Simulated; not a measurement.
# SnS (F-43m): reference runs

How does SnS come out in PBE? The cell is run as given and disturbed.

Program: an electronic-structure code. These are calculated values, not measurements. Logs are shortened: lines on timing, memory, paths and dates and some standing lists are left out, and cuts for length are marked.

## Step 1: The crystal as given

The structure is cubic, space group F-43m (No. 216). The conventional cell has a = 6.530 Å, b = 6.530 Å, c = 6.530 Å, α = 90.00°, β = 90.00°, γ = 90.00°. Sn (site symmetry -43m) has 4 S at 2.83 Å as nearest neighbours. S (site symmetry -43m) is surrounded by 4 Sn at 2.83 Å.

Measurements of this composition are mostly on another form, of space group No. 62.

## Step 2: Single point, PBE

Contents of input.yaml:

```yaml
crystal:
  lattice:
    - [0.0, 3.265142, 3.265142]
    - [3.265142, 0.0, 3.265142]
    - [3.265142, 3.265142, 0.0]
  atoms:
    - { symbol: Sn, position: [0.0, 0.0, 0.0] }
    - { symbol: S, position: [0.25, 0.25, 0.25] }
hamiltonian:
  xc: pbe
  pseudopotentials: { kind: paw }
kpoints:
  mp_grid: { grid: [7, 7, 7] }
scf:
  occupations: { method: fermi_dirac, width: 0.05 }
output:
  forces: true
  stress: true
  eigenvalues: true
```

Potentials or basis: built-in PAW.

The run is started by

```
$ dft run input.yaml --threads 2 --pin off --max-ram 5120MiB --backend cpu --events-out ev --progress --plain --runs-dir out
```

Output:

```text
Warning: RAYON_NUM_THREADS=2 ignored (pool sized by the plan → 2); use --threads N
Engine: dft, aarch64-unknown-linux-gnu
Pseudopotentials: kind: paw
Pseudopotential: Sn, paw, valence charge 14, recommended cutoff 420 eV (normal), Sn.paw
Pseudopotential: S, paw, valence charge 6, recommended cutoff 420 eV (normal), S.paw
Functional definition: PBE
  parameter kappa = 0.804
  parameter beta = 0.06672455060314922
  exchange = pbe_x(kappa = kappa, mu = beta*pi^2/3)
  correlation = pbe_c(beta = beta)
Crystal: 2 atoms, lattice volume = 69.620 Å³
Basis set: ecut = 420 eV, 1363 PW (Γ), exchange–correlation on 64×64×64 points (8 copies of the dense FFT grid, shifted against one another)
Bands: 14, of which v1, the nominal top of the filled ones, is band 10 counted from 1 (9 counted from 0)
Symmetry: 24 space group operations
Space group: F-43m (ITA 216), of the structure as read, at distance tolerance 4.1e-5 Å
k-points: 20 of 343 (time reversal used)
Non-local potential: Sn, projectors of the file, l = 0: 2, l = 1: 2, l = 2: 2, l = 3: 2
Non-local potential: S, projectors of the file, l = 0: 2, l = 1: 2, l = 2: 2
PAW form: soft (Blöchl's): semilocal exchange-correlation on the pseudo side does not see the compensation charge
PAW one-centre angular grid: Sn, 590 points (default); XC on 64 Gauss nodes
PAW one-centre angular grid: S, 110 points (default); XC on 64 Gauss nodes
Initial density: superposition of atomic densities (neutral atoms: chi_scale 0, normalization atom), corrected by the library's trained network
Initial wavefunctions: pseudopotential atomic-orbital guess
Functional: x = pbe(κ = 0.804, μ = 0.2195149727645171), c = pbe(β = 0.06672455060314922)
SCF iter   1: F=—  HF=-6926.630149 eV  |F-HF|=—  |Δ(HF+E_count)|=         —  Δρ=2.73e-3  dr2=1.31e-2  ethr=1.77e-3  ⟨swp⟩=6.2  Hψ=1695  notcnv=0
preconditioner: auto → none  [insulator: Δε(μ)=0.430 eV  Ē_g=8.821 eV  σ=0.050 eV  W_gap=0.97  n_scr=14 (ndim 8)  ℏωp=14.1 eV  f_vac=0.102  D(μ)=0.04/eV (n_scr^D=0)  ε∞_Penn≈3.5]
SCF iter   2: F=—  HF=-6926.628486 eV  |F-HF|=—  |Δ(HF+E_count)|=   1.66e-3  Δρ=1.77e-3  dr2=3.55e-3  ethr=6.54e-5  ⟨swp⟩=2.0  Hψ=618  notcnv=0
SCF iter   3: F=—  HF=-6926.627971 eV  |F-HF|=—  |Δ(HF+E_count)|=   5.16e-4  Δρ=5.65e-4  dr2=3.53e-4  ethr=1.77e-5  ⟨swp⟩=2.1  Hψ=344  notcnv=0
SCF iter   4: F=—  HF=-6926.628498 eV  |F-HF|=—  |Δ(HF+E_count)|=   5.27e-4  Δρ=2.56e-4  dr2=3.72e-5  ethr=1.77e-6  ⟨swp⟩=3.0  Hψ=513  notcnv=0
SCF iter   5: F=—  HF=-6926.628478 eV  |F-HF|=—  |Δ(HF+E_count)|=   1.97e-5  Δρ=9.09e-5  dr2=3.22e-6  ethr=1.86e-7  ⟨swp⟩=2.0  Hψ=475  notcnv=0
SCF iter   6: F=—  HF=-6926.628479 eV  |F-HF|=—  |Δ(HF+E_count)|=   1.02e-6  Δρ=6.92e-5  dr2=2.05e-6  ethr=1.61e-8  ⟨swp⟩=2.0  Hψ=481  notcnv=0
SCF iter   7: F=—  HF=-6926.628478 eV  |F-HF|=—  |Δ(HF+E_count)|=   7.63e-7  Δρ=3.05e-5  dr2=3.99e-7  ethr=1.02e-8  ⟨swp⟩=2.0  Hψ=380  notcnv=0
SCF iter   8: F=-6926.628478 eV  HF=-6926.628478 eV  |F-HF|=1.23e-8  |Δ(HF+E_count)|=   1.76e-7  Δρ=6.21e-6  dr2=1.54e-8  ethr=5.00e-10  ⟨swp⟩=5.0  Hψ=1054  notcnv=0
SCF 1 converged in 8 iterations: F = -6926.628478 eV  dr2 = 1.54e-8
SCF converged after 8 iterations
Free energy (F): -6926.628478 eV
Harris-Foulkes:  -6926.628478 eV  (|F-HF|=1.23e-8)
Internal energy: -6926.627797 eV  (E = F + TS)
E sigma→0 (E₀):  -6926.628138 eV
Entropy (-TS):   -0.000681 eV (-0.340 meV/atom)
Fermi energy:    4.904080 eV
--- Per-component energies (eV) ---
  E_band       = -173.476044
  E_kinetic    = 289.550719
  E_local      = -1434.687293  (includes V_loc(G=0)·N_el)
  E_nonlocal   = -4.395663
  E_hartree    = 755.578477
  E_xc         = -479.585519
  E_vxc        = -182.611227  (∫ρ·V_xc dr)
  E_paw        = -4731.804036  (= ΣΔE_a)
  E_vpaw       = -352.492326  (= ΣTr[D̂ρ^β])
  E_aug_tail   = 0.000001  (compensation charges beyond the density's cutoff)
  E_ewald      = -1321.284484
  E_smearing   = -0.000681  (= −TS)
  E_closure    = 0.000000  (closes the sum)
  Σ components = -6926.628478   (vs F -6926.628478, Δ=0.00e0)
--- Forces (eV/Å), atoms counted from 1 ---
  atom   1  Sn    -0.00000000     0.00000000    -0.00000000
  atom   2  S      0.00000000    -0.00000000     0.00000000
  max |Σ_I F_I| component: 2.96e-16 eV/Å
--- Stress (GPa, compression-positive) ---
       -0.064472      -0.000000      -0.000000
       -0.000000      -0.064472       0.000000
       -0.000000       0.000000      -0.064472
  P = ⅓ Tr σ = -0.0645 GPa (-0.645 kbar)
--- Band table (eV; the first three rows and the last of 20) ---
  k-point 0: bands = ["-16.8333", "-16.8333", "-16.8333", "-16.8210", "-16.8210", "-8.1370", "-0.1538", "2.4594", "2.4594", "2.4594", "6.6490", "6.6490", "6.6490", "10.2873"]
  k-point 1: bands = ["-16.8339", "-16.8325", "-16.8325", "-16.8209", "-16.8209", "-8.0485", "-0.6461", "2.3553", "2.3553", "2.7155", "6.5906", "6.8354", "6.8354", "11.0375"]
  k-point 2: bands = ["-16.8354", "-16.8310", "-16.8310", "-16.8204", "-16.8204", "-7.8297", "-1.5177", "2.1495", "2.1495", "2.8811", "7.0450", "7.1638", "7.1638", "11.6566"]
  k-point 19: bands = ["-16.8390", "-16.8285", "-16.8253", "-16.8218", "-16.8193", "-7.4126", "-2.4153", "0.9011", "1.3437", "4.6658", "6.5971", "7.3917", "8.9994", "10.2024"]
```

It took 1.4 s on 2 threads of Arm Neoverse V1, shared host; peak memory 0.32 GiB.

What came out:

```
Free energy            : -6926.6285 eV
Pressure               : -0.1 GPa
Band gap on the k mesh : 0.40 eV, indirect (least direct gap 0.81 eV)
```

Levels at points of the mesh, in eV from the valence-band top:
```csv
k point,band 7,band 8,band 9,band 10,band 11,band 12,band 13,band 14
"(0.00, 0.00, 0.00)",-4.82,-2.21,-2.21,-2.21,1.98,1.98,1.98,5.62
```

Caveat: odd divisions of the mesh miss points on the zone boundary, where band edges often lie, so the gap on the mesh can be too wide; spin-orbit coupling is left out, which moves the levels of the heavy elements. A k mesh can miss the band edges.

## Step 3: Single point, PBE (atoms moved at random, drawn with an rms of 0.05 Å)

Edit input.yaml of step 2 so:

```diff
@@ -6,4 +6,4 @@
   atoms:
-    - { symbol: Sn, position: [0.0, 0.0, 0.0] }
-    - { symbol: S, position: [0.25, 0.25, 0.25] }
+    - { symbol: Sn, position: [-0.00702, 0.001723, -0.000284] }
+    - { symbol: S, position: [0.2619, 0.247665, 0.250687] }
 hamiltonian:
```

Potentials or basis: built-in PAW.

The run is started by

```
$ dft run input.yaml --threads 2 --pin off --max-ram 5120MiB --backend cpu --events-out ev --progress --plain --runs-dir out
```

Output:

```text
Warning: RAYON_NUM_THREADS=2 ignored (pool sized by the plan → 2); use --threads N
[... 9 set-up lines as earlier in the session ...]
Crystal: 2 atoms, lattice volume = 69.620 Å³
Basis set: ecut = 420 eV, 1363 PW (Γ), exchange–correlation on 64×64×64 points (8 copies of the dense FFT grid, shifted against one another)
Bands: 14, of which v1, the nominal top of the filled ones, is band 10 counted from 1 (9 counted from 0)
Symmetry: 1 space group operations
Space group: P1 (ITA 1), of the structure as read, at distance tolerance 4.1e-5 Å
k-points: 172 of 343 (time reversal used)
[... 6 set-up lines as earlier in the session ...]
[... 10 lines left out ...]
SCF iter   8: F=-6926.621760 eV  HF=-6926.621760 eV  |F-HF|=9.58e-9  |Δ(HF+E_count)|=   8.39e-8  Δρ=5.36e-6  dr2=1.21e-8  ethr=5.00e-10  ⟨swp⟩=5.0  Hψ=8131  notcnv=0
SCF 1 converged in 8 iterations: F = -6926.621760 eV  dr2 = 1.21e-8
SCF converged after 8 iterations
Free energy (F): -6926.621760 eV
Harris-Foulkes:  -6926.621760 eV  (|F-HF|=9.58e-9)
Internal energy: -6926.621102 eV  (E = F + TS)
E sigma→0 (E₀):  -6926.621431 eV
Entropy (-TS):   -0.000658 eV (-0.329 meV/atom)
Fermi energy:    4.911551 eV
--- Per-component energies (eV) ---
  E_band       = -173.533982
  E_kinetic    = 289.572420
  E_local      = -1435.138646  (includes V_loc(G=0)·N_el)
  E_nonlocal   = -4.386588
  E_hartree    = 755.777693
  E_xc         = -479.583070
  E_vxc        = -182.610511  (∫ρ·V_xc dr)
  E_paw        = -4731.827875  (= ΣΔE_a)
  E_vpaw       = -352.528690  (= ΣTr[D̂ρ^β])
  E_aug_tail   = 0.000001  (compensation charges beyond the density's cutoff)
  E_ewald      = -1321.035037
  E_smearing   = -0.000658  (= −TS)
  E_closure    = -0.000000  (closes the sum)
  Σ components = -6926.621760   (vs F -6926.621760, Δ=0.00e0)
--- Forces (eV/Å), atoms counted from 1 ---
  atom   1  Sn    -0.02906430     0.13071171     0.09809774
  atom   2  S      0.02905384    -0.13070952    -0.09809428
  max |Σ_I F_I| component: 1.05e-5 eV/Å
--- Stress (GPa, compression-positive) ---
       -0.017698      -0.259210      -0.346709
       -0.259210      -0.026749       0.052107
       -0.346709       0.052107      -0.022498
  P = ⅓ Tr σ = -0.0223 GPa (-0.223 kbar)
--- Band table (eV; the first three rows and the last of 172) ---
  k-point 0: bands = ["-16.8406", "-16.8391", "-16.8320", "-16.8223", "-16.8204", "-8.1435", "-0.1532", "2.2841", "2.4801", "2.5971", "6.5422", "6.6241", "6.7971", "10.2796"]
  k-point 1: bands = ["-16.8402", "-16.8388", "-16.8318", "-16.8224", "-16.8200", "-8.0549", "-0.6507", "2.2144", "2.4784", "2.7264", "6.5645", "6.7198", "6.9895", "11.0220"]
  k-point 2: bands = ["-16.8407", "-16.8368", "-16.8317", "-16.8226", "-16.8187", "-7.8359", "-1.5273", "2.0122", "2.2837", "2.8896", "6.9541", "7.0439", "7.3839", "11.6342"]
  k-point 171: bands = ["-16.8402", "-16.8371", "-16.8332", "-16.8205", "-16.8164", "-7.5339", "-2.3928", "1.4329", "1.8719", "3.6899", "7.0609", "7.7435", "7.9644", "11.5717"]
```

It took 9.7 s on 2 threads of Arm Neoverse V1, shared host; peak memory 0.47 GiB.

Results:

| Quantity | Value |
| --- | --- |
| Free energy | -6926.6218 eV |
| Pressure | 0.0 GPa |
| Largest force | 0.166 eV/Å |
| Band gap on the k mesh | 0.34 eV, indirect (least direct gap 0.80 eV) |

Forces on the atoms (eV/Å):
```
Sn  -0.029  0.131  0.098
S    0.029 -0.131 -0.098
```

Stress tensor (GPa, compression positive):
```
-0.02 -0.26 -0.35
-0.26 -0.03  0.05
-0.35  0.05 -0.02
```

Caveat: odd divisions of the mesh miss points on the zone boundary, where band edges often lie, so the gap on the mesh can be too wide; spin-orbit coupling is left out, which moves the levels of the heavy elements. A k mesh can miss the band edges.
